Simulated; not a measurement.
**Which of these structures of La lies lowest?**

All numbers below come from DFT, r2SCAN, all-electron LAPW, scalar-relativistic.

Each cell is taken as listed (from a database or a relaxation; residual pressures are under 0.6 GPa and forces under 0.08 eV/Å), on meshes of about 0.2 Å⁻¹ spacing; energies are extrapolated to zero smearing, with no zero-point or thermal terms. Other structures, the observed one among them, may be missing from this set and lie lower. No run is spin-polarised.

Spin–orbit coupling is left out, though it moves levels of the heavy atoms by tenths of an eV or more.

(1) Order the structures by energy per atom, lowest first, and give the differences.
A.
```cif
data_structure
_symmetry_space_group_name_H-M 'Fm-3m'
_symmetry_Int_Tables_number 225
_cell_length_a 5.2960
_cell_length_b 5.2960
_cell_length_c 5.2960
_cell_angle_alpha 90.000
_cell_angle_beta 90.000
_cell_angle_gamma 90.000
_cell_volume 148.54
loop_
_atom_site_label
_atom_site_type_symbol
_atom_site_symmetry_multiplicity
_atom_site_Wyckoff_symbol
_atom_site_fract_x
_atom_site_fract_y
_atom_site_fract_z
_atom_site_occupancy
La1 La 4 a 0.00000 0.00000 0.00000 1
```
(COD 9008472, reported; 12×12×12 mesh on the primitive cell, smearing 0.05 eV, P = -0.2 GPa)
B.
```cif
data_structure
_symmetry_space_group_name_H-M 'P6_3/mmc'
_symmetry_Int_Tables_number 194
_cell_length_a 3.7963
_cell_length_b 3.7963
_cell_length_c 12.0413
_cell_angle_alpha 90.000
_cell_angle_beta 90.000
_cell_angle_gamma 120.000
_cell_volume 150.29
loop_
_atom_site_label
_atom_site_type_symbol
_atom_site_symmetry_multiplicity
_atom_site_Wyckoff_symbol
_atom_site_fract_x
_atom_site_fract_y
_atom_site_fract_z
_atom_site_occupancy
La1 La 2 a 0.00000 0.00000 0.00000 1
La2 La 2 c 0.33333 0.66667 0.25000 1
```
(MP-relaxed cell mp-26; 11×11×3 mesh on the primitive cell, smearing 0.03 eV, P = -0.1 GPa)
C.
Space group Im-3m (No. 229). a = 4.248 Å, b = 4.248 Å, c = 4.248 Å, α = 90.00°, β = 90.00°, γ = 90.00°
```csv
atom,site,symmetry,x,y,z
La,2a,m-3m,0.0000,0.0000,0.0000
```
(MP-relaxed cell mp-10023; 11×11×11 mesh on the primitive cell, smearing 0.03 eV, P = 0.1 GPa)

## Answers

(1) B (0 meV/atom), A (11 meV/atom), C (130 meV/atom).

Timing: 3 timed runs behind this took 6.4 s to 2.2 min of wall time each, on one thread of Intel Xeon Platinum 8488C (Sapphire Rapids), where recorded. Some hosts were shared, so the times are rough. The program was a development build.
